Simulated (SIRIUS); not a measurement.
# CuO (Tenorite) (Cc) in SIRIUS: equation of state

Aim: energy against volume of CuO (Tenorite) in PBE, for its equilibrium volume and stiffness.

Everything below comes from runs of SIRIUS 7.12.0. Logs are shortened: lines on timing, memory, paths and dates and some standing lists are left out, and cuts for length are marked. The log counts tension as positive stress, the text compression.

## Step 1: The crystal as given

Symmetry: Cc, No. 9, monoclinic system. The conventional cell has a = 4.689 Å, b = 3.427 Å, c = 5.132 Å, α = 90.00°, β = 99.65°, γ = 90.00°. Cu (site symmetry 1) has 4 O at 1.91 to 2.02 Å as nearest neighbours. Around O (site symmetry 1) lie 4 Cu at 1.91 to 2.02 Å.

## Step 2: Single point, PBE, 9.55 Å³/atom (volume scaled by 0.94)

The input, sirius.json:

```json
{
  "control": {
    "processing_unit": "cpu",
    "verbosity": 2,
    "num_bands_to_print": 35,
    "print_forces": true,
    "print_stress": true
  },
  "parameters": {
    "electronic_structure_method": "pseudopotential",
    "xc_functionals": ["XC_GGA_X_PBE", "XC_GGA_C_PBE"],
    "gk_cutoff": 9.6,
    "pw_cutoff": 19.2,
    "ngridk": [10, 10, 5],
    "shiftk": [0, 0, 0],
    "smearing": "fermi_dirac",
    "smearing_width": 0.0018374661,
    "num_bands": 35,
    "num_mag_dims": 0,
    "num_dft_iter": 100,
    "energy_tol": 1e-08,
    "density_tol": 1e-06
  },
  "iterative_solver": {
    "type": "davidson",
    "min_tolerance": 1e-10
  },
  "mixer": {
    "type": "anderson",
    "beta": 0.7,
    "max_history": 8
  },
  "settings": {
    "tol_ne": 1e-10,
    "pseudo_grid_cutoff": 6.5
  },
  "unit_cell": {
    "lattice_vectors": [
      [4.340297583641, -3.17175948646, 0.0],
      [4.340297583641, 3.17175948646, 0.0],
      [-1.593014730664, 0.0, 9.365772951074]
    ],
    "atom_coordinate_units": "lattice",
    "atom_types": ["Cu", "O"],
    "atom_files": {
      "Cu": "Cu.json",
      "O": "O.json"
    },
    "atoms": {
      "Cu": [
        [0.4968, 0.0032, 0.5],
        [0.0032, 0.4968, 0.0]
      ],
      "O": [
        [0.4056, 0.5714, 0.7537],
        [0.5714, 0.4056, 0.2537]
      ]
    }
  }
}
```

Potentials or basis: PseudoDojo 0.4.1 PBE standard (scalar relativistic).

Run with:

```sh
$ upf_to_json Cu.upf
$ upf_to_json O.upf
$ OMP_NUM_THREADS=4 sirius.scf --input=sirius.json --output=out.json --task=0
```

Output:

```text
[info] SIRIUS version : 7.12.0
[info] number of MPI ranks           : 1
[info] MPI grid                      : 1 1
[info] maximum number of OMP threads : 4
[fft] FFT context for density and potential
[fft] =====================================
[fft]   comm size                             : 1
[fft]   plane wave cutoff                     : 19.2
[fft]   grid size                             : 36 36 64   total : 82944
[fft]   grid limits                           : -17 18   -17 18   -31 32
[fft]   number of G-vectors within the cutoff : 15419
[fft]   local number of G-vectors             : 15419
[fft]   number of G-shells                    : 8012
[fft] FFT context for coarse grid
[fft] =====================================
[fft]   comm size                             : 1
[fft]   plane wave cutoff                     : 19.2
[fft]   grid size                             : 36 36 64   total : 82944
[fft]   grid limits                           : -17 18   -17 18   -31 32
[fft]   number of G-vectors within the cutoff : 15419
[fft]   local number of G-vectors             : 15419
[fft]   number of G-shells                    : 8012
[unit cell] lattice vectors
[unit cell]   a1 :       4.3402975836     -3.1717594865      0.0000000000
[unit cell]   a2 :       4.3402975836      3.1717594865      0.0000000000
[unit cell]   a3 :      -1.5930147307      0.0000000000      9.3657729511
[unit cell] reciprocal lattice vectors
[unit cell]   b1 :       0.7238196444     -0.9904889280      0.1231137421
[unit cell]   b2 :       0.7238196444      0.9904889280      0.1231137421
[unit cell]   b3 :      -0.0000000000      0.0000000000      0.6708667122
[unit cell] unit cell volume :       257.86557953 [a.u.^3]
[unit cell] 1/sqrt(omega)    :         0.06227351
[unit cell] MT volume        :         0.00000000 ( 0.00%)
[unit cell] IT volume        :       257.86557953 (100.00%)
[unit cell] number of atom types : 2
[unit cell] type id : 0 symbol : Cu mt_radius :  14.910000 num_atoms : 2
[unit cell] type id : 1 symbol :  O mt_radius :   9.350000 num_atoms : 2
[unit cell] total number of atoms : 4
[unit cell] number of symmetry classes : 2
[unit cell] number of PAW atoms : 0
[unit cell] atom id  type id  class id             position                      vector_field
[unit cell] ------------------------------------------------------------------------------------------
[unit cell]      0        0        0      0.49680   0.00320   0.50000      0.00000   0.00000   0.00000
[unit cell]      1        0        0      0.00320   0.49680   0.00000      0.00000   0.00000   0.00000
[unit cell]      2        1        1      0.40560   0.57140   0.75370      0.00000   0.00000   0.00000
[unit cell]      3        1        1      0.57140   0.40560   0.25370      0.00000   0.00000   0.00000
[unit cell] atom id         position (Cartesian, a.u.)
[unit cell] ---------------------------------------------
[unit cell]      0       1.373641   -1.565580    4.682886
[unit cell]      1       2.170149    1.565580    0.000000
[unit cell]      2       3.039816    0.525878    7.058983
[unit cell]      3       3.836323   -0.525878    2.376097
[unit cell] class id : 0 atom id : 0 1
[unit cell] class id : 1 atom id : 2 3
[unit cell] minimum bond length:     3.530873
[unit cell] total number of pseudo wave-functions: 28
[sym] space group number   : 9
[sym] international symbol : Cc
[sym] Hall symbol          : C -2yc
[sym] space group transformation matrix :
[... 302 lines left out ...]
[diagonalize] ik:  137   -3.634140   -3.634125   -2.075882   -2.075518   -2.074055   -2.073912   -2.058890   -2.058614   -0.215277   -0.197760    0.238709    0.265136    0.285577    0.303216    0.314371    0.355190    0.395502    0.409514    0.412505    0.419939    0.430237    0.434231    0.443598    0.449078    0.483623    0.522942    0.688604    0.735026    0.883006    0.906527    0.938361    1.034039    1.135705    1.154101    1.174607
[diagonalize] ik:  138   -3.634143   -3.634127   -2.075701   -2.075646   -2.074067   -2.073907   -2.058746   -2.058714   -0.218906   -0.199999    0.240083    0.264864    0.297597    0.316035    0.334158    0.339776    0.399283    0.399544    0.411271    0.415502    0.427089    0.434711    0.443838    0.447327    0.485115    0.513204    0.682271    0.722933    0.902472    0.966599    0.968516    1.017113    1.107739    1.120950    1.156012
[diagonalize] ik:  139   -3.634151   -3.634136   -2.075682   -2.075513   -2.074068   -2.073914   -2.058746   -2.058620   -0.222721   -0.203614    0.237580    0.275041    0.296640    0.312669    0.327794    0.351182    0.395899    0.404156    0.411473    0.416651    0.426681    0.435208    0.442996    0.447360    0.489905    0.518448    0.669895    0.715878    0.904868    0.962926    0.977806    1.026746    1.120371    1.139318    1.189612
[diagonalize] ik:  140   -3.634160   -3.634145   -2.075539   -2.075495   -2.074072   -2.073919   -2.058640   -2.058619   -0.227497   -0.208139    0.236845    0.281284    0.300820    0.312179    0.346451    0.349201    0.395409    0.396878    0.413205    0.416659    0.422955    0.432274    0.444723    0.446976    0.506142    0.516246    0.651880    0.697287    0.907483    0.993073    1.030006    1.046172    1.096898    1.112582    1.233430
[find] Charges and magnetic moments
[find] --------------------------------------------------------------------------------
[find] total charge          : 50.000000
[find] Energy
[find] --------------------------------------------------------------------------------
[find] valence_eval_sum               :     -28.90898050
[find] <rho|V^{XC}>                   :     -57.58665059
[find] <rho|E^{XC}>                   :     -55.01168887
[find] <mag|B^{XC}>                   :       0.00000000
[find] <rho|V^{H}>                    :     264.77368627
[find] one-electron contribution      :    -236.09601618 (Ha),    -472.19203236 (Ry)
[find] hartree contribution           :     132.38684313
[find] xc contribution                :     -55.01168887
[find] ewald contribution             :    -253.48378406
[find] PAW contribution               :       0.00000000
[find] smearing (-TS)                 :      -0.00068245
[find] SCF correction                 :       0.00000354
[find] Total energy                   :    -412.20464245 (Ha),    -824.40928489 (Ry)
[find] Free energy (E-TS)             :    -412.20532489 (Ha),    -824.41064979 (Ry)
[find] band gap (eV)                  :       0.00000000
[find] Efermi                         :       0.50915902
[find] iteration : 12, RMS (target) : 4.6839e-07 (1.0000e-06) , energy difference (target) : -1.6678e-10 (1.0000e-08)
[find] bands are converged : true
[find] iterative solver converged : false
[find] converged after 13 SCF iterations!
[find] Charges and magnetic moments
[find] --------------------------------------------------------------------------------
[find] total charge          : 50.000000
[find] Energy
[find] --------------------------------------------------------------------------------
[find] valence_eval_sum               :     -28.90898050
[find] <rho|V^{XC}>                   :     -57.58665059
[find] <rho|E^{XC}>                   :     -55.01168887
[find] <mag|B^{XC}>                   :       0.00000000
[find] <rho|V^{H}>                    :     264.77368627
[find] one-electron contribution      :    -236.09601618 (Ha),    -472.19203236 (Ry)
[find] hartree contribution           :     132.38684313
[find] xc contribution                :     -55.01168887
[find] ewald contribution             :    -253.48378406
[find] PAW contribution               :       0.00000000
[find] smearing (-TS)                 :      -0.00068245
[find] SCF correction                 :       0.00000354
[find] Total energy                   :    -412.20464245 (Ha),    -824.40928489 (Ry)
[find] Free energy (E-TS)             :    -412.20532489 (Ha),    -824.41064979 (Ry)
[find] band gap (eV)                  :       0.00000000
[find] Efermi                         :       0.50915902
[ground_state] === stress tensor components [kbar] ===
[ground_state] === stress_kin ===
[ground_state] -149258.215074    0.000000 -567.567572
[ground_state]     0.000000-150796.496214    0.000000
[ground_state]  -567.567572    0.000000-148656.724547
[ground_state] === stress_har ===
[ground_state] -53963.622352    0.000000 3237.244145
[ground_state]     0.000000-42475.267794    0.000000
[ground_state]  3237.244145    0.000000-54607.049927
[ground_state] === stress_ewald ===
[ground_state] 90739.097824    0.000000 5758.744290
[ground_state]     0.000000109496.958770    0.000000
[ground_state]  5758.744290    0.00000088974.680293
[ground_state] === stress_vloc ===
[ground_state] 32486.063070    0.000000-8649.055785
[ground_state]     0.000000 3107.374643    0.000000
[ground_state] -8649.055785    0.00000034583.918591
[ground_state] === stress_xc ===
[ground_state]  3706.975073    0.000000    7.220034
[ground_state]     0.000000 3723.137402    0.000000
[ground_state]     7.220034    0.000000 3703.392767
[ground_state] === stress_core ===
[ground_state] 14766.246472    0.000000    1.757992
[ground_state]     0.00000014768.575570    0.000000
[ground_state]     1.757992    0.00000014767.498877
[ground_state] === stress_nonloc ===
[ground_state] 61333.002050    0.000000  247.561593
[ground_state]     0.00000062005.546596    0.000000
[ground_state]   247.561593    0.00000061031.214698
[ground_state] === stress_us_nl ===
[ground_state] 61333.002050    0.000000  247.561593
[ground_state]     0.00000062005.546596    0.000000
[ground_state]   247.561593    0.00000061031.214698
[ground_state] === stress_total ===
[ground_state]  -190.452937    0.000000   35.904695
[ground_state]     0.000000 -170.171027    0.000000
[ground_state]    35.904695    0.000000 -203.069248
[ground_state] ==== total Forces in Ha/bohr =====
[ground_state] atom:    0, force:      -0.0152847     -0.0090194      0.0061096
[ground_state] atom:    1, force:      -0.0152847      0.0090194      0.0061096
[ground_state] atom:    2, force:       0.0152840     -0.0022131     -0.0061081
[ground_state] atom:    3, force:       0.0152840      0.0022131     -0.0061081
[ground_state] ==== ultrasoft contribution from Qij =====
[ground_state] atom:    0, force:       0.0000000      0.0000000      0.0000000
[ground_state] atom:    1, force:       0.0000000      0.0000000      0.0000000
[ground_state] atom:    2, force:       0.0000000      0.0000000      0.0000000
[ground_state] atom:    3, force:       0.0000000      0.0000000      0.0000000
[ground_state] ==== non-local contribution from Beta-projector =====
[ground_state] atom:    0, force:      -0.0329702     -0.0313165      0.0178745
[ground_state] atom:    1, force:      -0.0329702      0.0313165      0.0178745
[ground_state] atom:    2, force:      -0.0201407     -0.1444958      0.0169950
[ground_state] atom:    3, force:      -0.0201407      0.1444958      0.0169950
[ground_state] ==== contribution from local potential =====
[ground_state] atom:    0, force:       0.5926924      0.5877470     -0.2885969
[ground_state] atom:    1, force:       0.5926924     -0.5877470     -0.2885969
[ground_state] atom:    2, force:      -0.5411346     -1.5961925      0.2550475
[ground_state] atom:    3, force:      -0.5411346      1.5961925      0.2550475
[ground_state] ==== contribution from core density =====
[ground_state] atom:    0, force:       0.0013648      0.0015724     -0.0008875
[ground_state] atom:    1, force:       0.0013648     -0.0015724     -0.0008875
[ground_state] atom:    2, force:       0.0001876      0.0047155     -0.0004311
[ground_state] atom:    3, force:       0.0001876     -0.0047155     -0.0004311
[ground_state] ==== Ewald forces from ions =====
[ground_state] atom:    0, force:      -0.5763716     -0.5670223      0.2777196
[ground_state] atom:    1, force:      -0.5763716      0.5670223      0.2777196
[ground_state] atom:    2, force:       0.5763716      1.7337597     -0.2777196
[ground_state] atom:    3, force:       0.5763716     -1.7337597     -0.2777196
[~DFT_ground_state] local op. applied: 140443
[~DFT_ground_state] evp. work count: 16388.2
[~DFT_ground_state] number of iterative solver steps: 4047
```

It took 1.8 min on 4 threads of Intel Xeon at 2.60GHz (Ice Lake), shared host; peak memory 1.5 GiB.

Results:

| Item | Value |
| --- | --- |
| Free energy | -11216.6783 eV |
| Pressure | 18.8 GPa |
| Largest force | 0.965 eV/Å |
| Band gap on the k mesh | none (metal or under the smearing width) |

Caveat: the run has no spin polarisation; semilocal functionals often make such compounds metallic where correlation or magnetic order opens a gap, which also shifts bond lengths.

## Step 3: Single point, PBE, 9.76 Å³/atom (volume scaled by 0.96)

sirius.json: that of step 2 with these lines changed.

```diff
@@ -38,5 +38,5 @@
     "lattice_vectors": [
-      [4.340297583641, -3.17175948646, 0.0],
-      [4.340297583641, 3.17175948646, 0.0],
-      [-1.593014730664, 0.0, 9.365772951074]
+      [4.370864066601, -3.194096556833, 0.0],
+      [4.370864066601, 3.194096556833, 0.0],
+      [-1.604233514046, 0.0, 9.431731271804]
     ],
```

Potentials or basis: PseudoDojo 0.4.1 PBE standard (scalar relativistic).

Run with:

```sh
$ upf_to_json Cu.upf
$ upf_to_json O.upf
$ OMP_NUM_THREADS=4 sirius.scf --input=sirius.json --output=out.json --task=0
```

Run time: 1.8 min. Hardware: 4 threads of Intel Xeon at 2.60GHz (Ice Lake), shared host; peak memory 1.6 GiB.

The run converged. Its results:

```yaml
Free_energy: -11216.7610 eV
Pressure: 13.9 GPa
Largest_force: 0.893 eV/Å
Band_gap_on_the_k_mesh: none (metal or under the smearing width)
```

Caveat: the run has no spin polarisation; semilocal functionals often make such compounds metallic where correlation or magnetic order opens a gap, which also shifts bond lengths.

(Continued in part 2 of 2.)
